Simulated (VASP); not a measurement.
# Cu2O (Pn-3m) in VASP: phonons with PBE

Aim: the phonons of Cu2O with PBE.

Program: VASP 6.6.1. These are calculated values, not measurements. Logs are shortened: lines on timing, memory, paths and dates and some standing lists are left out, and cuts for length are marked.

## Step 1: The structure

Symmetry: Pn-3m, No. 224, cubic system. Conventional cell: a = 4.308 Å, b = 4.308 Å, c = 4.308 Å, α = 90.00°, β = 90.00°, γ = 90.00°. Around Cu (site symmetry -3m) lie 2 O at 1.87 Å. O (site symmetry -43m) is surrounded by 4 Cu at 1.87 Å.

## Step 2: Phonons, PBE

Input file POSCAR:

```
Cu2O
1.0
    4.3078363547      0.0000000000      0.0000000000
    0.0000000000      4.3078363547      0.0000000000
    0.0000000000      0.0000000000      4.3078363547
  Cu              O
     4     2
Direct
     0.2500000000000000    0.2500000000000000    0.2500000000000000
     0.2500000000000000    0.7500000000000000    0.7500000000000000
     0.7500000000000000    0.7500000000000000    0.2500000000000000
     0.7500000000000000    0.2500000000000000    0.7500000000000000
     0.0000000000000000    1.0000000000000000    1.0000000000000000
     0.5000000000000000    0.5000000000000000    0.5000000000000000
```

Input file INCAR.step1:

```
SYSTEM = Cu2O
ALGO = Normal
EDIFF = 1E-8
EDIFFG = -0.002
ENCUT = 600
GGA = PE
IBRION = 2
ISIF = 3
ISMEAR = -1
LASPH = .TRUE.
LCHARG = .FALSE.
LREAL = .FALSE.
LWAVE = .FALSE.
NELM = 80
NSW = 40
PREC = Accurate
SIGMA = 0.05
```

Input file INCAR.step2:

```
SYSTEM = Cu2O
ALGO = Normal
EDIFF = 1E-8
ENCUT = 600
GGA = PE
IBRION = 8
ISIF = 2
ISMEAR = -1
LASPH = .TRUE.
LCHARG = .FALSE.
LEPSILON = .TRUE.
LREAL = .FALSE.
LWAVE = .FALSE.
NELM = 80
NSW = 1
PREC = Accurate
SIGMA = 0.05
```

Input file KPOINTS:

```
k-points
0
G
  8 8 8
  0 0 0
```

Potentials or basis: VASP PAW PBE potentials, release 64 (Cu, O).

Run with:

```sh
$ cat potpaw_PBE.64/Cu/POTCAR potpaw_PBE.64/O/POTCAR > POTCAR
$ cp INCAR.step1 INCAR
$ mpirun -np 1 vasp_std > vasp.out
$ cp CONTCAR POSCAR
$ cp INCAR.step2 INCAR
$ mpirun -np 1 vasp_std > vasp.out
```

OUTCAR:

```text
SYSTEM = Cu2O
   EDIFF = 1E-8
   ENCUT = 600
   GGA = PE
   IBRION = 8
   ISIF = 2
   ISMEAR = -1
   LASPH = .TRUE.
   LEPSILON = .TRUE.
   LREAL = .FALSE.
   NELM = 80
   NSW = 1
   PREC = Accurate

 ion  position               nearest neighbor table
   1  0.250  0.250  0.250-   5 1.86   6 1.86
   2  0.250  0.750  0.750-   5 1.86   6 1.86
   3  0.750  0.750  0.250-   5 1.86   6 1.86
   4  0.750  0.250  0.750-   5 1.86   6 1.86
   5  0.000  0.000  0.000-   1 1.86   2 1.86   3 1.86   4 1.86
   6  0.500  0.500  0.500-   1 1.86   2 1.86   3 1.86   4 1.86

  LATTYP: Found a simple cubic cell.
 ALAT       =     4.3068443215

  Lattice vectors:

 A1 = (   4.3068443215,   0.0000000000,   0.0000000000)
 A2 = (   0.0000000000,   4.3068443215,   0.0000000000)
 A3 = (   0.0000000000,   0.0000000000,   4.3068443215)

Analysis of symmetry for initial positions (statically):
=====================================================================
 Subroutine PRICEL returns:
 Original cell was already a primitive cell.

 Routine SETGRP: Setting up the symmetry group for a
 simple cubic supercell.

 Subroutine GETGRP returns: Found 48 space group operations
 (whereof 24 operations were pure point group operations)
 out of a pool of 48 trial point group operations.

The static configuration has the point symmetry T_d .
 The point group associated with its full space group is O_h .

Analysis of symmetry for dynamics (positions and initial velocities):
=====================================================================
 Subroutine PRICEL returns:
 Original cell was already a primitive cell.

 Routine SETGRP: Setting up the symmetry group for a
 simple cubic supercell.

 Subroutine GETGRP returns: Found 48 space group operations
 (whereof 24 operations were pure point group operations)
 out of a pool of 48 trial point group operations.

The dynamic configuration has the point symmetry T_d .
 The point group associated with its full space group is O_h .

 Subroutine INISYM returns: Found 48 space group operations
 (whereof 24 operations are pure point group operations),
 and found     1 'primitive' translations

----------------------------------------------------------------------------------------

[... 1112 lines left out ...]

 PIEZOELECTRIC TENSOR (including local field effects)  for field in x, y, z        (e  Angst)
          XX          YY          ZZ          XY          YZ          ZX
  --------------------------------------------------------------------------------
  x     0.00000    -0.00000     0.00000     0.00000     0.00000     0.00000
  y     0.00000     0.00000     0.00000    -0.00000     0.00000     0.00000
  z     0.00000    -0.00000    -0.00000     0.00000    -0.00000     0.00000

 PIEZOELECTRIC TENSOR (including local field effects)  for field in x, y, z        (C/m^2)
          XX          YY          ZZ          XY          YZ          ZX
  --------------------------------------------------------------------------------
  x     0.00000    -0.00000     0.00000     0.00000     0.00000     0.00000
  y     0.00000     0.00000     0.00000    -0.00000     0.00000     0.00000
  z     0.00000    -0.00000    -0.00000     0.00000    -0.00000     0.00000

 BORN EFFECTIVE CHARGES (including local field effects) (in |e|, cummulative output)
 ---------------------------------------------------------------------------------
 ion    1
    1     0.82067     0.42219     0.42219
    2     0.42219     0.82067     0.42219
    3     0.42219     0.42219     0.82067
 ion    2
    1     0.82067    -0.42219    -0.42219
    2    -0.42219     0.82067     0.42219
    3    -0.42219     0.42219     0.82067
 ion    3
    1     0.82067     0.42219    -0.42219
    2     0.42219     0.82067    -0.42219
    3    -0.42219    -0.42219     0.82067
 ion    4
    1     0.82067    -0.42219     0.42219
    2    -0.42219     0.82067    -0.42219
    3     0.42219    -0.42219     0.82067
 ion    5
    1    -1.64133     0.00000     0.00000
    2    -0.00000    -1.64133    -0.00000
    3     0.00000     0.00000    -1.64133
 ion    6
    1    -1.64133    -0.00000     0.00000
    2     0.00000    -1.64133    -0.00000
    3     0.00000     0.00000    -1.64133

 INTERNAL STRAIN TENSOR FOR ION    6 for displacements in x,y,z  (eV/Angst):
          X           Y           Z          XY          YZ          ZX
  --------------------------------------------------------------------------------
  x     0.00000     0.00000     0.00000     0.00000   -14.19982    -0.00000
  y     0.00000     0.00000     0.00000     0.00000     0.00000   -14.19982
  z     0.00000     0.00000     0.00000   -14.19982    -0.00000     0.00000

 SECOND DERIVATIVES (NOT SYMMETRIZED)
 ------------------------------------
               1X          1Y          1Z          2X          2Y          2Z          3X          3Y          3Z          4X          4Y          4Z          5X          5Y          5Z          6X          6Y          6Z
  1X    -8.819323   -7.153032   -7.153032   -0.483280    0.305761    0.305761    0.376215    0.638289   -0.305549    0.376215   -0.305549    0.638289    4.275086    3.257265    3.257265    4.275086    3.257265    3.257265
  1Y    -7.153032   -8.819323   -7.153032   -0.305549    0.376215    0.638289    0.638289    0.376215   -0.305549    0.305761   -0.483280    0.305761    3.257265    4.275086    3.257265    3.257265    4.275086    3.257265
  1Z    -7.153032   -7.153032   -8.819323   -0.305549    0.638289    0.376215    0.305761    0.305761   -0.483280    0.638289   -0.305549    0.376215    3.257265    3.257265    4.275086    3.257265    3.257265    4.275086
  2X    -0.483280   -0.305761   -0.305761   -8.819323    7.153032    7.153032    0.376215    0.305549   -0.638289    0.376215   -0.638289    0.305549    4.275086   -3.257265   -3.257265    4.275086   -3.257265   -3.257265
  2Y     0.305549    0.376215    0.638289    7.153032   -8.819323   -7.153032   -0.305761   -0.483280    0.305761   -0.638289    0.376215   -0.305549   -3.257265    4.275086    3.257265   -3.257265    4.275086    3.257265
  2Z     0.305549    0.638289    0.376215    7.153032   -7.153032   -8.819323   -0.638289   -0.305549    0.376215   -0.305761    0.305761   -0.483280   -3.257265    3.257265    4.275086   -3.257265    3.257265    4.275086
  3X     0.376215    0.638289    0.305549    0.376215   -0.305549   -0.638289   -8.819323   -7.153032    7.153032   -0.483280    0.305761   -0.305761    4.275086    3.257265   -3.257265    4.275086    3.257265   -3.257265
  3Y     0.638289    0.376215    0.305549    0.305761   -0.483280   -0.305761   -7.153032   -8.819323    7.153032   -0.305549    0.376215   -0.638289    3.257265    4.275086   -3.257265    3.257265    4.275086   -3.257265
  3Z    -0.305761   -0.305761   -0.483280   -0.638289    0.305549    0.376215    7.153032    7.153032   -8.819323    0.305549   -0.638289    0.376215   -3.257265   -3.257265    4.275086   -3.257265   -3.257265    4.275086
  4X     0.376215    0.305549    0.638289    0.376215   -0.638289   -0.305549   -0.483280   -0.305761    0.305761   -8.819323    7.153032   -7.153032    4.275086   -3.257265    3.257265    4.275086   -3.257265    3.257265
  4Y    -0.305761   -0.483280   -0.305761   -0.638289    0.376215    0.305549    0.305549    0.376215   -0.638289    7.153032   -8.819323    7.153032   -3.257265    4.275086   -3.257265   -3.257265    4.275086   -3.257265
  4Z     0.638289    0.305549    0.376215    0.305761   -0.305761   -0.483280   -0.305549   -0.638289    0.376215   -7.153032    7.153032   -8.819323    3.257265   -3.257265    4.275086    3.257265   -3.257265    4.275086
  5X     4.277136    3.258002    3.258002    4.277136   -3.258002   -3.258002    4.277136    3.258002   -3.258002    4.277136   -3.258002    3.258002  -15.850896    0.000000    0.000000   -1.257646   -0.000000   -0.000000
  5Y     3.258002    4.277136    3.258002   -3.258002    4.277136    3.258002    3.258002    4.277136   -3.258002   -3.258002    4.277136   -3.258002   -0.000000  -15.850896    0.000000    0.000000   -1.257646   -0.000000
  5Z     3.258002    3.258002    4.277136   -3.258002    3.258002    4.277136   -3.258002   -3.258002    4.277136    3.258002   -3.258002    4.277136    0.000000    0.000000  -15.850896   -0.000000   -0.000000   -1.257646
  6X     4.277136    3.258002    3.258002    4.277136   -3.258002   -3.258002    4.277136    3.258002   -3.258002    4.277136   -3.258002    3.258002   -1.257646   -0.000000   -0.000000  -15.850896    0.000000    0.000000
  6Y     3.258002    4.277136    3.258002   -3.258002    4.277136    3.258002    3.258002    4.277136   -3.258002   -3.258002    4.277136   -3.258002    0.000000   -1.257646   -0.000000   -0.000000  -15.850896    0.000000
  6Z     3.258002    3.258002    4.277136   -3.258002    3.258002    4.277136   -3.258002   -3.258002    4.277136    3.258002   -3.258002    4.277136   -0.000000   -0.000000   -1.257646    0.000000    0.000000  -15.850896

 Eigenvectors and eigenvalues of the dynamical matrix
 ----------------------------------------------------

   1 f  =   18.303203 THz   115.002414 2PiTHz  610.529125 cm-1    75.695930 meV
             X         Y         Z           dx          dy          dz
      1.076711  1.076711  1.076711     0.167766    0.186795    0.159111
      1.076711  3.230133  3.230133    -0.074661    0.111000    0.083317
      3.230133  3.230133  1.076711     0.167766    0.186795   -0.159111
      3.230133  1.076711  3.230133    -0.074661    0.111000   -0.083317
      0.000000  0.000000  0.000000    -0.185589   -0.593604   -0.000000
      2.153422  2.153422  2.153422    -0.185589   -0.593604    0.000000
[... 145 lines left out ...]
  18 f/i=    0.001729 THz     0.010863 2PiTHz    0.057672 cm-1     0.007150 meV
             X         Y         Z           dx          dy          dz
      1.076711  1.076711  1.076711    -0.376119    0.064584    0.276617
      1.076711  3.230133  3.230133    -0.375993    0.064444    0.276478
      3.230133  3.230133  1.076711    -0.376017    0.064686    0.276502
      3.230133  1.076711  3.230133    -0.376095    0.064547    0.276641
      0.000000  0.000000  0.000000    -0.188600    0.032381    0.138700
      2.153422  2.153422  2.153422    -0.188600    0.032381    0.138700

--------------------------------------------------------------------------------------------------------

 MACROSCOPIC STATIC DIELECTRIC TENSOR IONIC CONTRIBUTION
 ------------------------------------------------------
           0.846949    -0.000000     0.000000
          -0.000000     0.846949    -0.000000
           0.000000    -0.000000     0.846949
 ------------------------------------------------------

 ELASTIC MODULI CONTR FROM IONIC RELAXATION (kBar)
 Direction    XX          YY          ZZ          XY          YZ          ZX
 --------------------------------------------------------------------------------
 XX          -0.0000     -0.0000     -0.0000      0.0000     -0.0000      0.0000
 YY          -0.0000     -0.0000     -0.0000      0.0000      0.0000      0.0000
 ZZ          -0.0000     -0.0000     -0.0000      0.0000      0.0000      0.0000
 XY           0.0000      0.0000      0.0000   -554.2129      0.0000     -0.0000
 YZ          -0.0000      0.0000      0.0000      0.0000   -554.2129      0.0000
 ZX           0.0000     -0.0000      0.0000     -0.0000      0.0000   -554.2129
 --------------------------------------------------------------------------------

 PIEZOELECTRIC TENSOR IONIC CONTR  for field in x, y, z        (C/m^2)
          XX          YY          ZZ          XY          YZ          ZX
  --------------------------------------------------------------------------------
  x     0.00000    -0.00000    -0.00000    -0.00000     0.00000    -0.00000
  y    -0.00000    -0.00000    -0.00000     0.00000     0.00000     0.00000
  z    -0.00000    -0.00000     0.00000     0.00000     0.00000    -0.00000
```

It took 50 min on 1 thread of Intel Xeon Platinum 8488C (Sapphire Rapids), shared host; peak memory 1 GiB.

Results:

* Relaxed volume: 13.31 Å³/atom
* Relaxed cell: a = 4.307 Å, b = 4.307 Å, c = 4.307 Å, α = 90.00°, β = 90.00°, γ = 90.00°
* Space group after relaxing (to 0.05 Å): Pn-3m (No. 224)
* Electronic dielectric tensor (diagonal): 8.81
* Born charges (mean of the diagonal): Cu +0.82; O -1.64 e
* Highest phonon frequency at Γ, LO-TO splitting left out: 611 cm⁻¹

Final structure:
```
CELL_PARAMETERS angstrom
4.30684 0.00000 0.00000
0.00000 4.30684 0.00000
0.00000 0.00000 4.30684
ATOMIC_POSITIONS crystal
Cu 0.25000 0.25000 0.25000
Cu 0.25000 0.75000 0.75000
Cu 0.75000 0.75000 0.25000
Cu 0.75000 0.25000 0.75000
O 0.00000 0.00000 0.00000
O 0.50000 0.50000 0.50000
```

Phonon frequencies in cm⁻¹ (negative: imaginary):
| q point | frequencies |
| --- | --- |
| (0.000, 0.000, 0.000) | 0 0 0 70 70 70 84 84 145 145 145 339 498 498 498 611 611 611 |

Electronic dielectric tensor:
```
8.81 0.00 0.00
0.00 8.81 0.00
0.00 0.00 8.81
```

Born effective charge tensors (e):
atom 1, Cu
```
0.82 0.42 0.42
0.42 0.82 0.42
0.42 0.42 0.82
```
atom 2, Cu
```
 0.82 -0.42 -0.42
-0.42  0.82  0.42
-0.42  0.42  0.82
```
atom 3, Cu
```
 0.82  0.42 -0.42
 0.42  0.82 -0.42
-0.42 -0.42  0.82
```
atom 4, Cu
```
 0.82 -0.42  0.42
-0.42  0.82 -0.42
 0.42 -0.42  0.82
```
atom 5, O
```
-1.64  0.00  0.00
 0.00 -1.64  0.00
 0.00  0.00 -1.64
```
atom 6, O
```
-1.64  0.00  0.00
 0.00 -1.64  0.00
 0.00  0.00 -1.64
```

Caveat: the run has no spin polarisation.
